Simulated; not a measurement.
# CuCl: trial inputs

Aim: change settings of a sound input for CuCl at random, sound and unsound, see how each run ends, and step back from each failure until it runs.

Program: an electronic-structure code. Level of theory: DFT PBE, scalar-relativistic, plane waves, PAW for the reference; the trials change it, as their inputs show. These are calculated values, not measurements.

6 further runs of the same task are left out: 6 set aside as unsound or not needed.

## 1. The structure to begin with

Symmetry: Fm-3m, No. 225, cubic system. The conventional cell has a = 5.112 Å, b = 5.112 Å, c = 5.112 Å, α = 90.00°, β = 90.00°, γ = 90.00°. Around Cu (site symmetry m-3m) lie 6 Cl at 2.56 Å. Around Cl (site symmetry m-3m) lie 6 Cu at 2.56 Å.

As a file:

```cif
data_structure
_symmetry_space_group_name_H-M 'Fm-3m'
_symmetry_Int_Tables_number 225
_cell_length_a 5.1118
_cell_length_b 5.1118
_cell_length_c 5.1118
_cell_angle_alpha 90.000
_cell_angle_beta 90.000
_cell_angle_gamma 90.000
_cell_volume 133.57
loop_
_atom_site_label
_atom_site_type_symbol
_atom_site_symmetry_multiplicity
_atom_site_Wyckoff_symbol
_atom_site_fract_x
_atom_site_fract_y
_atom_site_fract_z
_atom_site_occupancy
Cu1 Cu 4 a 0.00000 0.00000 0.00000 1
Cl1 Cl 4 b 0.50000 0.00000 0.00000 1
```

The structure comes from the Materials Project (structure only); it is used as listed.

## 2. The reference input

input.yaml reads:

```yaml
crystal:
  lattice:
    - [0.0, 2.555898, 2.555898]
    - [2.555898, 0.0, 2.555898]
    - [2.555898, 2.555898, 0.0]
  atoms:
    - { symbol: Cu, position: [0.0, 0.0, 0.0], spin: 1.0 }
    - { symbol: Cl, position: [0.5, 0.5, 0.5] }
basis:
  ecutwfc: 420
kpoints:
  mp_grid: { grid: [6, 6, 6] }
hamiltonian:
  xc: pbe
scf:
  occupations: { method: gaussian, width: 0.1 }
  lower_state_search: "off"
output:
  forces: true
  stress: true
  eigenvalues: true
  populations: true
magnetization:
  spin_polarized: true
```

Its results, from an earlier run: -3852.5354 eV/atom at zero smearing, pressure 0.98 GPa, largest force 0.000 eV/Å, gap on the mesh 0.31 eV, in 14 SCF cycles and 5.3 s.

These settings were drawn at random to show what each does; none of the numbers is a converged property of the crystal. Energies are extrapolated to zero smearing. Many trials also carry a cap on SCF cycles, which stays when other changes are undone.

## 3. Trial 1

input.yaml reads:

```yaml
crystal:
  lattice:
    - [0.0, 2.555898, 2.555898]
    - [2.555898, 0.0, 2.555898]
    - [2.555898, 2.555898, 0.0]
  atoms:
    - { symbol: Cu, position: [0.0, 0.0, 0.0] }
    - { symbol: Cl, position: [0.5, 0.5, 0.5] }
basis:
  ecutwfc: 420
kpoints:
  mp_grid: { grid: [2, 2, 2], shift: [0.25, 0.25, 0.25] }
hamiltonian:
  xc: lda
  dispersion: d3bj
scf:
  occupations: { method: gaussian, width: 0.1 }
output:
  forces: true
  stress: true
  eigenvalues: true
```

The run is started by

```console
$ dft run input.yaml --threads 1 --pin off --max-ram 1331MiB --backend cpu --events-out ev --progress --plain --runs-dir out
```

The log of the run, shortened:

```text
Warning: crystal.symmetry: narrowed to the stabiliser of the k-point mesh — unitary ops 48 → 12; excluded 36 operations that carry the 2×2×2 mesh (shift [0.25, 0.25, 0.25]) neither onto itself nor onto its reverse (the run samples exactly the mesh kpoints.mp_grid names, as under [...]
Warning: the engine holds no damping parameters fitted to this dispersion correction and functional, so the run takes those fitted to pbe (hamiltonian.dispersion, under Limitations)
Warning: RAYON_NUM_THREADS=1 ignored (pool sized by the plan → 1); use --threads N
[...]
Pseudopotentials: kind: paw
Pseudopotential: Cu, paw, valence charge 19, recommended cutoff 420 eV (normal), Cu.paw
Pseudopotential: Cl, paw, valence charge 7, recommended cutoff 420 eV (normal), Cl.paw
Functional definition: SPW92
[...]
Crystal: 2 atoms, lattice volume = 33.393 Å³
Basis set: ecut = 420 eV, 645 PW (Γ)
Bands: 17, of which v1, the nominal top of the filled ones, is band 13 counted from 1 (12 counted from 0)
Symmetry: 12 space group operations
k-points: 4 of 8
[...]
SCF iter   1: F=—  HF=-7600.304602 eV  |F-HF|=—  |Δ(HF+E_count)|=         —  Δρ=9.71e-3  dr2=1.21e-2  ethr=1.77e-3  ⟨swp⟩=5.0  Hψ=310  notcnv=0
[...]
SCF iter   6: F=-7600.299395 eV  HF=-7600.299395 eV  |F-HF|=1.28e-8  |Δ(HF+E_count)|=   3.94e-7  Δρ=1.32e-5  dr2=2.21e-8  ethr=3.85e-10  ⟨swp⟩=3.0  Hψ=283  notcnv=0
[...]
SCF converged after 6 iterations
Free energy (F): -7600.299395 eV
[...]
E sigma→0 (E₀):  -7600.299395 eV
Fermi energy:    9.796171 eV
[...]
--- Forces (eV/Å), atoms counted from 1 ---
  atom   1  Cu    -0.00000000    -0.00000000     0.00000000
  atom   2  Cl     0.00000000     0.00000000     0.00000000
[...]
--- Stress (GPa, compression-positive) ---
       -6.829883      -3.002670      -3.002670
       -3.002670      -6.829883      -3.002670
       -3.002670      -3.002670      -6.829883
  P = ⅓ Tr σ = -6.8299 GPa (-68.299 kbar)
--- Band table (eV) ---
  k-point 0: bands = ["-100.8191", "-58.7242", "-58.6849", "-58.6849", "-7.5122", "5.0432", "5.7135", "5.7135", "7.7146", "7.7146", "7.7433", "8.0501", "8.0501", "10.3972", "17.4616", "18.4128", "18.4128"]
[...]
```

Wall time 1.3 s (1 thread of an x86-64 CPU, shared host); peak memory 0.28 GiB.

The run converges in 6 SCF iterations on 4 irreducible k-points: pressure -6.83 GPa, gap between the k-points 1.21 eV. It warns that the dispersion damping parameters are borrowed; that the mesh lowers the symmetry.

## 4. Trial 2

input.yaml reads:

```yaml
crystal:
  lattice:
    - [0.0, 2.555898, 2.555898]
    - [2.555898, 0.0, 2.555898]
    - [2.555898, 2.555898, 0.0]
  atoms:
    - { symbol: Cu, position: [0.0, 0.0, 0.0] }
    - { symbol: Cl, position: [0.5, 0.5, 0.5] }
basis:
  ecutwfc: 420
kpoints:
  mp_grid: { grid: [6, 6, 6] }
hamiltonian:
  xc: revpbe
scf:
  occupations: { method: gaussian, width: 0.1 }
  mixing: { algorithm: broyden, beta: 0.24, ndim: 4 }
  max_iter: 72
output:
  forces: true
  stress: true
  eigenvalues: true
```

The run is started by

```console
$ dft run input.yaml --threads 1 --pin off --max-ram 1331MiB --backend cpu --events-out ev --progress --plain --runs-dir out
```

The log of the run, shortened:

```text
[...]
SCF converged after 11 iterations
Stability not checked: this state was not tested for a lower state beside it, because the mixer in use, unlike msr1, does not test its closes by its own steps (another_mixer; see scf.mixing.algorithm and scf.lower_state_search)
Free energy (F): -7711.408437 eV
[...]
E sigma→0 (E₀):  -7711.408417 eV
Entropy (-TS):   -0.000040 eV (-0.020 meV/atom)
Fermi energy:    10.045736 eV
[...]
--- Forces (eV/Å), atoms counted from 1 ---
  atom   1  Cu    -0.00000000     0.00000000     0.00000000
  atom   2  Cl     0.00000000    -0.00000000    -0.00000000
[...]
--- Stress (GPa, compression-positive) ---
        3.466734       0.000000       0.000000
        0.000000       3.466734      -0.000000
        0.000000      -0.000000       3.466734
  P = ⅓ Tr σ = 3.4667 GPa (34.667 kbar)
--- Band table (eV; the first three rows and the last of 16) ---
  k-point 0: bands = ["-101.2289", "-58.6136", "-58.6136", "-58.6136", "-7.4590", "6.1934", "6.1934", "6.1934", "8.2285", "8.2285", "8.2285", "8.2589", "8.2589", "10.2106", "19.1046", "19.1046", "19.1046"]
[...]
```

Wall time 2.6 s (1 thread of an x86-64 CPU, shared host); peak memory 0.29 GiB.

The run converges in 11 SCF iterations on 16 irreducible k-points: pressure 3.47 GPa, gap between the k-points 0.38 eV.

## 5. Trial 3

input.yaml reads:

```yaml
crystal:
  lattice:
    - [0.0, 2.555898, 2.555898]
    - [2.555898, 0.0, 2.555898]
    - [2.555898, 2.555898, 0.0]
  atoms:
    - { symbol: Cu, position: [0.0, 0.0, 0.0] }
    - { symbol: Cl, position: [0.5, 0.5, 0.5] }
total_charge: 0.1
basis:
  ecutwfc: 420
kpoints:
  mp_grid: { grid: [6, 6, 6] }
hamiltonian:
  xc: pw92
scf:
  occupations: { method: gaussian, width: 0.1 }
  lower_state_search: standard
output:
  forces: true
  stress: true
  eigenvalues: true
```

The run is started by

```console
$ dft run input.yaml --threads 1 --pin off --max-ram 1331MiB --backend cpu --events-out ev --progress --plain --runs-dir out
```

The log of the run, shortened:

```text
Warning: RAYON_NUM_THREADS=1 ignored (pool sized by the plan → 1); use --threads N
[...]
Pseudopotentials: kind: paw
Pseudopotential: Cu, paw, valence charge 19, recommended cutoff 420 eV (normal), Cu.paw
Pseudopotential: Cl, paw, valence charge 7, recommended cutoff 420 eV (normal), Cl.paw
Functional definition: SPW92
[...]
Crystal: 2 atoms, lattice volume = 33.393 Å³
Basis set: ecut = 420 eV, 645 PW (Γ)
Bands: 17, of which v1, the nominal top of the filled ones, is band 13 counted from 1 (12 counted from 0)
Symmetry: 48 space group operations
Space group: Fm-3m (ITA 225), of the structure as read, at distance tolerance 3.2e-5 Å
k-points: 16 of 216
[...]
SCF iter   1: F=—  HF=-7601.126461 eV  |F-HF|=—  |Δ(HF+E_count)|=         —  Δρ=2.55e-2  dr2=1.94e-1  ethr=1.77e-3  ⟨swp⟩=5.0  Hψ=1257  notcnv=0
[...]
SCF iter   9: F=-7601.085109 eV  HF=-7601.085109 eV  |F-HF|=0.00e0  |Δ(HF+E_count)|=  1.36e-10  Δρ=3.61e-8  dr2=2.68e-13  ethr=2.18e-12  ⟨swp⟩=1.1  Hψ=741  notcnv=0
[...]
SCF converged after 9 iterations
Free energy (F): -7601.085109 eV
[...]
E sigma→0 (E₀):  -7601.081499 eV
Entropy (-TS):   -0.007220 eV (-3.610 meV/atom)
Fermi energy:    9.096968 eV
[...]
--- Forces (eV/Å), atoms counted from 1 ---
  atom   1  Cu    -0.00000000     0.00000000     0.00000000
  atom   2  Cl     0.00000000    -0.00000000    -0.00000000
[...]
--- Stress (GPa, compression-positive) ---
       -8.147637       0.000000       0.000000
       -0.000000      -8.147637      -0.000000
       -0.000000       0.000000      -8.147637
  P = ⅓ Tr σ = -8.1476 GPa (-81.476 kbar)
--- Band table (eV; the first three rows and the last of 16) ---
  k-point 0: bands = ["-101.1832", "-59.0475", "-59.0475", "-59.0475", "-7.7460", "5.8671", "5.8671", "5.8671", "7.4137", "7.4137", "7.4137", "7.4274", "7.4274", "9.4836", "18.5962", "18.5962", "18.5962"]
[...]
```

Run time: 2.6 s. Hardware: 1 thread of an x86-64 CPU, shared host; peak memory 0.3 GiB.

The run converges in 9 SCF iterations on 16 irreducible k-points: pressure -8.15 GPa (with the neutralising background of the charged cell), no gap on the mesh.

## 6. Trial 4

input.yaml reads:

```yaml
crystal:
  lattice:
    - [0.0, 2.5728249701, 2.5728249701]
    - [2.5728249701, 0.0, 2.5728249701]
    - [2.5728249701, 2.5728249701, 0.0]
  atoms:
    - { symbol: Cu, position: [0.0, 0.0, 0.0] }
    - { symbol: Cl, position: [0.5, 0.5, 0.5] }
basis:
  ecutwfc: 420
  ecutrho_ratio: 10
kpoints:
  mp_grid: { grid: [2, 2, 2], shift: [0.25, 0.25, 0.25] }
hamiltonian:
  xc: pbe
scf:
  occupations: { method: fermi_dirac, width: "0.02 Ry" }
  mixing: { algorithm: broyden, beta: 1.0 }
  initial_density: { chi_scale: 0, normalization: atom }
  max_iter: 80
  convergence: { dr2_threshold: "1e-6 eV" }
output:
  forces: true
  stress: true
  eigenvalues: false
accuracy: medium
```

The run is started by

```console
$ dft run input.yaml --threads 1 --pin off --max-ram 1331MiB --backend cpu --events-out ev --progress --plain --runs-dir out
```

The log of the run, shortened:

```text
Warning: crystal.symmetry: narrowed to the stabiliser of the k-point mesh — unitary ops 48 → 12; excluded 36 operations that carry the 2×2×2 mesh (shift [0.25, 0.25, 0.25]) neither onto itself nor onto its reverse (the run samples exactly the mesh kpoints.mp_grid names, as under [...]
Warning: scf.convergence.dr2_threshold = 1e-6 eV is looser than this run's default, which is 1e-7 eV or tighter. The error in the forces grows as the threshold's square root, so leave the key out unless less accurate forces are enough
Warning: output.stress: scf.convergence.dr2_threshold = 1e-6 eV is looser than the 2e-10 eV advised for a printed stress (1e-10 eV for each atom of the cell: 2). What an SCF threshold leaves in a stress goes as its square root, and in the free energy as the threshold itself, and one [...]
settings of this run that can trade accuracy for cost: output.eigenvalues: false. Do not mix this run's numbers with those of runs without the same settings; the input reference describes each key
Warning: RAYON_NUM_THREADS=1 ignored (pool sized by the plan → 1); use --threads N
band count auto-derived: 18 (N_el = 26.0; filled up to band 13; 17 by the electrons, moments and atoms)
[...]
Pseudopotentials: kind: paw
[...]
Bands: 18, of which v1, the nominal top of the filled ones, is band 13 counted from 1 (12 counted from 0)
Symmetry: 12 space group operations
k-points: 4 of 8
[...]
SCF iter   1: F=—  HF=-7704.951065 eV  |F-HF|=—  |Δ(HF+E_count)|=         —  Δρ=6.92e-2  dr2=1.73e0  ethr=3.10e-3  ⟨swp⟩=4.8  Hψ=333  notcnv=0
[...]
SCF iter   9: F=-7704.633275 eV  HF=-7704.633275 eV  |F-HF|=6.66e-7  |Δ(HF+E_count)|=   1.95e-6  Δρ=4.82e-5  dr2=4.32e-7  ethr=3.85e-9  ⟨swp⟩=3.0  Hψ=265  notcnv=0
[...]
SCF converged after 9 iterations
Stability not checked: this state was not tested for a lower state beside it, because the mixer in use, unlike msr1, does not test its closes by its own steps (another_mixer; see scf.mixing.algorithm and scf.lower_state_search)
Free energy (F): -7704.633275 eV
[...]
E sigma→0 (E₀):  -7704.548773 eV
Entropy (-TS):   -0.169003 eV (-84.502 meV/atom)
Fermi energy:    9.999070 eV
[...]
--- Forces (eV/Å), atoms counted from 1 ---
  atom   1  Cu    -0.00000000    -0.00000000     0.00000000
  atom   2  Cl     0.00000000    -0.00000000    -0.00000000
[...]
--- Stress (GPa, compression-positive) ---
        4.166562      -2.534600      -2.534600
       -2.534600       4.166562      -2.534600
       -2.534600      -2.534600       4.166562
  P = ⅓ Tr σ = 4.1666 GPa (41.666 kbar)
settings of this run that can trade accuracy for cost: output.eigenvalues: false. Do not mix this run's numbers with those of runs without the same settings; the input reference describes each key
```

Run time: 2.4 s. Hardware: 1 thread of an x86-64 CPU, shared host; peak memory 0.31 GiB.

The run converges in 9 SCF iterations on 4 irreducible k-points: energy 261 meV per atom above the reference, pressure 4.17 GPa. It warns that the SCF threshold is loose for the forces; that the mesh lowers the symmetry; that the typed SCF threshold is loose for the stress.

## 7. Trial 5

input.yaml reads:

```yaml
crystal:
  lattice:
    - [0.141563761, 2.4480893206, 2.4230394597]
    - [2.8063421415, 0.0452136728, 2.5193895479]
    - [3.0426338953, 2.7807311626, -0.191078081]
  atoms:
    - { symbol: Cu, position: [0.0, 0.0, 0.0] }
    - { symbol: Cl, position: [0.5, 0.5, 0.5] }
basis:
  ecutwfc: 180
kpoints:
  mp_grid: { grid: [6, 6, 6] }
hamiltonian:
  xc: pbesol
scf:
  occupations: { method: gaussian, width: 0.1 }
  convergence: { dr2_threshold: "1e-12 eV" }
  sigma: 0.05
  max_iter: 82
output:
  forces: true
  stress: true
  eigenvalues: false
```

The run is started by

```console
$ dft run input.yaml --threads 1 --pin off --max-ram 1331MiB --backend cpu --events-out ev --progress --plain --runs-dir out
```

The log of the run:

```text
Error: YAML parse error: error: line 18 column 3: unknown field `sigma`, expected one of max_iter, algorithm, n_extra_bands, self_checks, convergence, lower_state_search, omitted_lower_state_checks, lower_solution_reach, mixing, occupations, eigensolver, initial_density, exx
  --> <input>:18:3
   |
16 |   occupations: { method: gaussian, width: 0.1 }
17 |   convergence: { dr2_threshold: "1e-12 eV" }
18 |   sigma: 0.05
   |   ^ unknown field `sigma`, expected one of max_iter, algorithm, n_extra_bands, self_checks, convergence, lower_state_search, omitted_lower_state_checks, lower_solution_reach, mixing, occupations, eigensolver, initial_density, exx
19 |   max_iter: 82
20 | output:
   |
```

It took 0.04 s on 1 thread, shared host; peak memory 0.05 GiB.

The program refuses the input.

## 8. Trial 5, without the unknown key

input.yaml: that of step 7 with these lines changed.

```diff
@@ -17,3 +17,2 @@
   convergence: { dr2_threshold: "1e-12 eV" }
-  sigma: 0.05
   max_iter: 82
```

The run is started by

```console
$ dft run input.yaml --threads 1 --pin off --max-ram 1331MiB --backend cpu --events-out ev --progress --plain --runs-dir out
```

The log of the run, shortened:

```text
Warning: basis.ecutwfc = 180 eV is below the records' recommended 420 eV, and the density's cutoff is lower with it unless basis.ecutrho_ratio is high enough to keep the records' density cutoff: compare with a run at a higher cutoff
settings of this run that can trade accuracy for cost: output.eigenvalues: false. Do not mix this run's numbers with those of runs without the same settings; the input reference describes each key
Warning: RAYON_NUM_THREADS=1 ignored (pool sized by the plan → 1); use --threads N
[...]
Pseudopotentials: kind: paw
Pseudopotential: Cu, paw, valence charge 19, recommended cutoff 420 eV (normal), Cu.paw
Pseudopotential: Cl, paw, valence charge 7, recommended cutoff 420 eV (normal), Cl.paw
Functional definition: PBEsol
[...]
Crystal: 2 atoms, lattice volume = 37.661 Å³
Basis set: ecut = 180 eV, 207 PW (Γ), exchange–correlation on 32×36×40 points (8 copies of the dense FFT grid, shifted against one another)
Bands: 17, of which v1, the nominal top of the filled ones, is band 13 counted from 1 (12 counted from 0)
Symmetry: 2 space group operations
Space group: P-1 (ITA 2), of the structure as read, at distance tolerance 3.4e-5 Å
k-points: 112 of 216
[...]
SCF iter   1: F=—  HF=-7626.566507 eV  |F-HF|=—  |Δ(HF+E_count)|=         —  Δρ=2.24e-1  dr2=7.92e0  ethr=1.77e-3  ⟨swp⟩=4.3  Hψ=8075  notcnv=0
[...]
SCF iter  13: F=-7620.011358 eV  HF=-7620.011358 eV  |F-HF|=1.82e-12  |Δ(HF+E_count)|=  3.64e-12  Δρ=2.24e-8  dr2=8.82e-14  ethr=1.00e-12  ⟨swp⟩=3.0  Hψ=6672  notcnv=0
[...]
SCF converged after 13 iterations
Free energy (F): -7620.011358 eV
[...]
E sigma→0 (E₀):  -7620.011358 eV
Fermi energy:    6.787092 eV
[...]
--- Forces (eV/Å), atoms counted from 1 ---
  atom   1  Cu     0.00000000     0.00000000     0.00000000
  atom   2  Cl     0.00000000     0.00000000     0.00000000
[...]
--- Stress (GPa, compression-positive) ---
       -7.572188      -1.830354       0.775199
       -1.830354      -8.543009       2.345469
        0.775199       2.345469     -11.175095
  P = ⅓ Tr σ = -9.0968 GPa (-90.968 kbar)
settings of this run that can trade accuracy for cost: output.eigenvalues: false. Do not mix this run's numbers with those of runs without the same settings; the input reference describes each key
```

It took 5.5 s on 1 thread of an x86-64 CPU, shared host; peak memory 0.31 GiB.

The run converges in 13 SCF iterations on 112 irreducible k-points: pressure -9.10 GPa. It warns that the cutoff lies under the recommended one.

## 9. The trials side by side

| trial | keys drawn | first outcome | set back | last run, energy against the reference (per atom) | its CPU time |
| --- | --- | --- | --- | --- | --- |
| 1 | the dispersion correction, the k-points, the functional | converged | none | n/a | 1.2 s |
| 2 | the mixing, the functional | converged | none | n/a | 2.4 s |
| 3 | the charge, the search for lower states, the functional | converged | none | n/a | 2.3 s |
| 4 | the structure, the SCF limits, the k-points, the mixing, the occupations, the outputs asked, the density cutoff, the grid and accuracy keys | converged | none | 261 meV | 2.1 s |
| 5 | the structure, the wavefunction cutoff, the SCF limits, the outputs asked, an unknown key, the functional | refused | an unknown key | n/a | 5.4 s |

Of the 5 drawn inputs in this table 4 converged at once. Energies (at zero smearing) are compared only where functional, U, dispersion, potentials, charge, fields and number of atoms are the reference's. These settings were drawn at random to show what each does; none of the numbers is a converged property of the crystal.
